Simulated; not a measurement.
# CaTl3: one crystal by all-electron and frozen-core methods, part 2 of 2

The same cell of CaTl3 is computed with all-electron LAPW, frozen-core PAW and all-electron PAW on datasets made for the crystal, to set the results side by side.

DFT PBE; a database cell (COD). «Crystal datasets» are all-electron PAW datasets made for this crystal. Earlier steps stand in the parts before.

### 4 All-electron PAW on datasets made for the crystal

input.yaml reads:

```yaml
crystal:
  lattice:
    - [4.794, 0.0, 0.0]
    - [0.0, 4.794, 0.0]
    - [0.0, 0.0, 4.794]
  atoms:
    - { symbol: Ca, position: [0.0, 0.0, 0.0] }
    - { symbol: Tl, position: [0.0, 0.5, 0.5] }
    - { symbol: Tl, position: [0.5, 0.0, 0.5] }
    - { symbol: Tl, position: [0.5, 0.5, 0.0] }
kpoints:
  mp_grid: { grid: [8, 8, 8] }
  band_path:
    path:
      - [0.0, 0.0, 0.0]
      - [0.0, 0.5, 0.0]
      - [0.5, 0.5, 0.0]
      - [0.0, 0.0, 0.0]
      - [0.5, 0.5, 0.5]
      - [0.0, 0.5, 0.0]
      - [0.5, 0.5, 0.5]
      - [0.5, 0.5, 0.0]
    npoints: 8
scf:
  occupations: { method: fermi_dirac, width: 0.08 }
hamiltonian:
  xc: pbe
  pseudopotentials: { kind: all_electron, datasets: crystal }
output:
  forces: true
  stress: true
  eigenvalues: true
  efg: { contact_densities: true }
```

What it wrote:

```text
hamiltonian.pseudopotentials.datasets: crystal makes datasets for this crystal and solves the spheres of its atoms anew in each pass: cutoff 260.0 eV, the density's 1040.0 eV; for an error of 0.50 meV an atom under PBE, 2.0 meV for the cell; an energy difference from a run of another recipe may be off by several times the error for the cell, under r2SCAN by more, where some 0.1 meV an atom stays at smaller errors; Ca in spheres of 1.376 Å, 10 of its electrons in bands; Tl in spheres of 1.376 Å, 13 of its electrons in bands
Tl: output.efg is read without spin–orbit coupling, which moves field gradients at and beside such atoms by some per cent and up to a factor of two; PAW files take it under magnetization.noncollinear and magnetization.spin_orbit
Engine: dft
Pseudopotentials: kind: all_electron
Pseudopotential: Ca, paw, valence charge 10, recommended cutoff 260 eV (normal), Koelling and Harmon's equation, gaussian nucleus
Pseudopotential: Tl, paw, valence charge 13, recommended cutoff 260 eV (normal), Koelling and Harmon's equation, gaussian nucleus
Functional definition: PBE
  parameter kappa = 0.804
  parameter beta = 0.06672455060314922
  exchange = pbe_x(kappa = kappa, mu = beta*pi^2/3)
  correlation = pbe_c(beta = beta)
Crystal: 4 atoms, lattice volume = 110.178 Å³
Basis set: ecut = 260 eV, 1021 PW (Γ), exchange–correlation on 54×54×54 points (8 copies of the dense FFT grid, shifted against one another)
Bands: 30, of which v1, the nominal top of the filled ones, is band 25 counted from 1 (24 counted from 0)
Symmetry: 48 space group operations
Space group: Pm-3m (ITA 221), of the structure as read, at distance tolerance 4.8e-5 Å
k-points: 35 of 512
Non-local potential: Ca, projectors of the file, l = 0: 2, l = 1: 2, l = 2: 2
Non-local potential: Tl, projectors of the file, l = 0: 1, l = 1: 1, l = 2: 2
PAW form: soft (Blöchl's): semilocal exchange-correlation on the pseudo side does not see the compensation charge
PAW one-centre angular grid: Ca, 110 points (default); XC on its mesh's 1969 points in the sphere
PAW one-centre angular grid: Tl, 590 points (default); XC on its mesh's 1811 points in the sphere
Initial density: superposition of atomic densities (neutral atoms: chi_scale 0, normalization atom)
Initial wavefunctions: pseudopotential atomic-orbital guess
Functional: x = pbe(κ = 0.804, μ = 0.2195149727645171), c = pbe(β = 0.06672455060314922)
iter 1 solved again at ethr=1.85e-3 eV; its pass at ethr=1.00e-1 eV (dr2=9.08e-1 eV) is discarded
SCF iter   1: F=—  HF=-1670844.332526 eV  |F-HF|=—  |Δ(HF+E_count)|=         —  Δρ=2.20e-2  dr2=8.73e-1  ethr=1.85e-3  ⟨swp⟩=3.9  Hψ=5333  notcnv=0
preconditioner: auto → Kerker (q_TF=auto, 2.384 Å⁻¹)  [metal: Δε(μ)=0.069 eV  Ē_g=12.829 eV  σ=0.080 eV  W_gap=0.21  n_scr=26 (ndim 8)  ℏωp=24.3 eV  f_vac=0.000  D(μ)=2.68/eV (n_scr^D=18)]
SCF iter   2: F=—  HF=-1670844.158493 eV  |F-HF|=—  |Δ(HF+E_count)|=   1.74e-1  Δρ=1.31e-2  dr2=3.33e-1  ethr=1.78e-3  ⟨swp⟩=2.5  Hψ=2118  notcnv=0
iter 3 solved again at ethr=1.76e-5 eV; its pass at ethr=6.79e-4 eV (dr2=8.61e-3 eV) is discarded
SCF iter   3: F=—  HF=-1670844.043456 eV  |F-HF|=—  |Δ(HF+E_count)|=   1.15e-1  Δρ=2.28e-3  dr2=7.75e-3  ethr=1.76e-5  ⟨swp⟩=3.0  Hψ=4848  notcnv=0  defer=3
eigensolver tolerance schedule: the retry pair's looser diagonalisation over-reported the residual by 0.11 of it (diagonalisation noise at 0.11 of the residual, at the tolerance the schedule requests for it); recorded, not acted on — ethr = c·dr2/N_el stays at c = 1.0e-1
SCF iter   4: F=—  HF=-1670844.049186 eV  |F-HF|=—  |Δ(HF+E_count)|=   5.73e-3  Δρ=1.49e-3  dr2=2.04e-3  ethr=1.58e-5  ⟨swp⟩=3.2  Hψ=2676  notcnv=0  defer=1
SCF iter   5: F=—  HF=-1670844.051239 eV  |F-HF|=—  |Δ(HF+E_count)|=   2.05e-3  Δρ=2.80e-4  dr2=1.10e-4  ethr=4.16e-6  ⟨swp⟩=3.2  Hψ=3104  notcnv=0
SCF iter   6: F=—  HF=-1670844.051267 eV  |F-HF|=—  |Δ(HF+E_count)|=   2.79e-5  Δρ=1.02e-4  dr2=2.20e-5  ethr=2.24e-7  ⟨swp⟩=3.1  Hψ=2403  notcnv=0  defer=1
SCF iter   7: F=—  HF=-1670844.051254 eV  |F-HF|=—  |Δ(HF+E_count)|=   1.31e-5  Δρ=3.64e-5  dr2=3.15e-6  ethr=4.49e-8  ⟨swp⟩=3.2  Hψ=2125  notcnv=0
SCF iter   8: F=—  HF=-1670844.051255 eV  |F-HF|=—  |Δ(HF+E_count)|=   4.19e-7  Δρ=1.39e-5  dr2=2.88e-7  ethr=6.42e-9  ⟨swp⟩=3.3  Hψ=2173  notcnv=0
SCF iter   9: F=-1670844.051255 eV  HF=-1670844.051255 eV  |F-HF|=6.05e-9  |Δ(HF+E_count)|=   1.77e-8  Δρ=3.80e-6  dr2=2.50e-8  ethr=5.87e-10  ⟨swp⟩=3.4  Hψ=2339  notcnv=0
SCF 1 converged in 9 iterations: F = -1670844.051255 eV  dr2 = 2.50e-8
  Residual-converged pass: ⟨swp⟩=3.8  Hψ=2522  notcnv=0  max |occ|·‖R‖ = 6.6e-6 eV (tolerance 6.7e-6 eV)  dr2=2.56e-8  dr2_onsite=9.06e-9  max |Δocc| = 8.4e-9
NSCF: frozen V_eff on 57 k-points
SCF converged after 9 iterations
Free energy (F): -1670844.051255 eV
Harris-Foulkes:  -1670844.051255 eV  (|F-HF|=6.05e-9)
Internal energy: -1670843.994404 eV  (E = F + TS)
E sigma→0 (E₀):  -1670844.022830 eV
Entropy (-TS):   -0.056851 eV (-14.213 meV/atom)
Past the cutoff: the bands carry plane waves up to 1.75 times it, of which those up to 1.5 times it add -0.000291 eV an atom, each by itself; the spheres take 0.000462 eV an atom off the energy for waves past 1.75 times it
By the cutoff:   a pressure is off by up to 0.007 GPa (1.2 times the spheres' own share and the shells' term, over an atom's volume, and 0.004 GPa: a bound that held against runs at twice the plane waves)
Past the cutoffs: a stress includes 0.0005 GPa for waves and charges beyond them, in addition to the slope of what the spheres take
In the spheres:  the bands' charges fall short by 1.4e-6 e at most (sound up to 1e-3)
Fermi energy:    14.498730 eV
--- Per-component energies (eV) ---
  The terms above E_closure are by the made datasets' own strengths, without shells solved beside the bands.
--- Forces (eV/Å), atoms counted from 1 ---
  atom   1  Ca     0.00000000     0.00000000    -0.00000000
  atom   2  Tl     0.00000000     0.00000000     0.00000000
  atom   3  Tl     0.00000000    -0.00000000     0.00000000
  atom   4  Tl     0.00000000     0.00000000    -0.00000000
  max |Σ_I F_I| component: 3.42e-29 eV/Å
--- Stress (GPa, compression-positive) ---
        2.199992       0.000000      -0.000000
       -0.000000       2.199992       0.000000
        0.000000       0.000000       2.199992
  P = ⅓ Tr σ = 2.2000 GPa (22.000 kbar)
--- PAW observables at the nuclei: V_zz in 10²¹ V/m², potentials from the cell's mean, atoms counted from 1 ---
  atom   1  Ca V_zz =    -0.000000   η = 0.0000   by run symmetry: forbidden
            electrostatic potential = -2219.274367 V   contact ρ = 41299.184221 e/Å³
  atom   2  Tl V_zz =   +13.921583   η = 0.0000   by run symmetry: allowed
            electrostatic potential = -17134.656425 V   contact ρ = 15273685.339193 e/Å³
  atom   3  Tl V_zz =   +13.921583   η = 0.0000   by run symmetry: allowed
            electrostatic potential = -17134.656426 V   contact ρ = 15273685.339214 e/Å³
  atom   4  Tl V_zz =   +13.921583   η = 0.0000   by run symmetry: allowed
            electrostatic potential = -17134.656426 V   contact ρ = 15273685.339215 e/Å³
--- Band table (eV; the first three rows and the last of 35) ---
  k-point 0: bands = ["-27.0043", "-8.0286", "-8.0286", "-8.0286", "2.6073", "2.6155", "2.6155", "2.6155", "2.8123", "2.8123", "3.0872", "3.0872", "3.0872", "3.2743", "3.2743", "3.4281", "3.5187", "3.5187", "3.5187", "4.9505", "10.7059", "10.7059", "13.2430", "13.2430", "13.2430", "17.6038", "17.6038"]
  k-point 1: bands = ["-27.0043", "-8.0307", "-8.0287", "-8.0287", "2.6226", "2.6314", "2.6428", "2.6428", "2.8202", "2.8356", "3.0798", "3.0883", "3.0883", "3.2561", "3.2749", "3.4108", "3.4797", "3.4797", "3.5187", "5.0591", "10.0898", "10.7517", "13.3360", "13.3360", "13.7706", "16.8279", "17.2277"]
  k-point 2: bands = ["-27.0041", "-8.0359", "-8.0290", "-8.0290", "2.6407", "2.6965", "2.7217", "2.7217", "2.8401", "2.8993", "3.0611", "3.0900", "3.0900", "3.2027", "3.2752", "3.3628", "3.3739", "3.3739", "3.5188", "5.3832", "8.9776", "10.8751", "13.5800", "13.5800", "14.6319", "15.7597", "16.7200"]
  k-point 34: bands = ["-27.0035", "-8.0369", "-8.0369", "-8.0369", "2.7319", "2.7437", "2.7437", "2.7437", "2.8785", "2.8785", "2.8785", "3.1559", "3.1559", "3.1559", "3.1641", "3.1641", "3.4480", "3.4480", "3.4480", "8.8813", "8.8813", "8.8813", "11.4778", "12.3657", "12.3657", "12.3657", "16.9026"]
```

Run time: 47 s. Hardware: 1 thread, shared host.

This run gives: pressure 2.20 GPa; no gap; Vzz Ca1 0 (by symmetry or below 0.004), Tl2 13.92 (η = 0.00) (10²¹ V/m²).

| atom | contact density (e/Å³) |
| --- | --- |
| Ca1 | 41299.18 |
| Tl2 | 1.527369e+07 |

### 5 The methods compared

```
          method  pressure (GPa)  Vzz Tl2 (10²¹ V/m²)  SCF cycles, all passes
            LAPW            2.20                    –                      11
             PAW            2.20                14.05                       6
crystal datasets            2.20                13.92                       9
```

### 6 Results

This closing draws on all 2 parts.

| quantity | value |
| --- | --- |
| pressure | LAPW 2.20, PAW 2.20, crystal datasets 2.20 GPa |
| gap (LAPW) | none |
| Bader charges (PAW) | Ca1 +1.28, Tl2 -0.43 e |

What this shows: At this geometry the cell is under compression of 2.2 GPa, so it would expand if let go. The count of 115 electrons in bands leaves a band partly filled, so there is no gap. Within 0.3 eV of the Fermi level the largest projected share is Tl 6p (83 %). The projection holds only the free atom's occupied shells (Ca 4s, Tl 6s, Tl 6p in this range). The field gradient at Tl2, the largest by crystal datasets, is 14.05 by PAW and 13.92 by crystal datasets (10²¹ V/m²), within 5 %. No spin–orbit coupling: at heavy atoms the gradients can be off by tens of per cent for that reason. PAW lies less than 0.01 GPa from LAPW in pressure. The price, with the outputs that each input asks for: 2.1 min for LAPW against 34 s for PAW, about 4 to one. Spin-orbit coupling is left out, though the cell holds Tl; in elements this heavy it can shift bands and gaps by tenths of an eV.
